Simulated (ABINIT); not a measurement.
The system is In2Au.

```
Au In
1.0
     0.00000    3.25100    3.25100
     3.25100    0.00000    3.25100
     3.25100    3.25100    0.00000
Au In
1 2
Direct
  0.00000 0.00000 0.00000
  0.75000 0.75000 0.75000
  0.25000 0.25000 0.25000
```

Base run:

| Item | Value |
| --- | --- |
| Program | ABINIT 10.8.3 (patched build) |
| Functional | LDA |
| Potentials or basis | JTH PAW LDA v2.0 |
| Cutoff | 680 eV |
| k mesh | 7 × 7 × 7 |
| Occupations | fermi-dirac, width 0.05 eV |
| Spin | no spin polarisation |

Its results: band gap on the k mesh none (metal or under the smearing width); pressure -1.1 GPa.

**Question.** After a change of settings the same cell gave: band gap on the k mesh none (metal or under the smearing width); pressure -2.3 GPa. Which change was it?
A. k mesh from 7 × 7 × 7 to 6 × 6 × 6
B. k mesh from 7 × 7 × 7 to 3 × 3 × 3
C. functional from LDA to BP86; potentials or basis from JTH PAW LDA v2.0 to JTH PAW PBE v2.0
D. functional from LDA to PBEsol; potentials or basis from JTH PAW LDA v2.0 to JTH PAW PBE v2.0 sp; valence electrons from 37 to 17

**Answer.** B.

Caveats: some runs use coarse meshes; spin-orbit coupling is left out, which moves the levels of the heavy elements (some runs).

Runs at the PBE level aren't shown here.

Timing: 10 timed runs behind this (inputs of 3 atoms) needed 28 s to 16 min of wall time each (median 7.1 min), on one thread of Arm Neoverse N1 or Arm Neoverse V1. Among them: LDA single point (3 runs), 28 to 70 s each; LDA band structure (2 runs), 7.8 to 16 min each. Launch command: `abinit run.abi > log 2>&1`. This isn't a like-for-like benchmark. The hosts were shared with other jobs, which can slow a run.
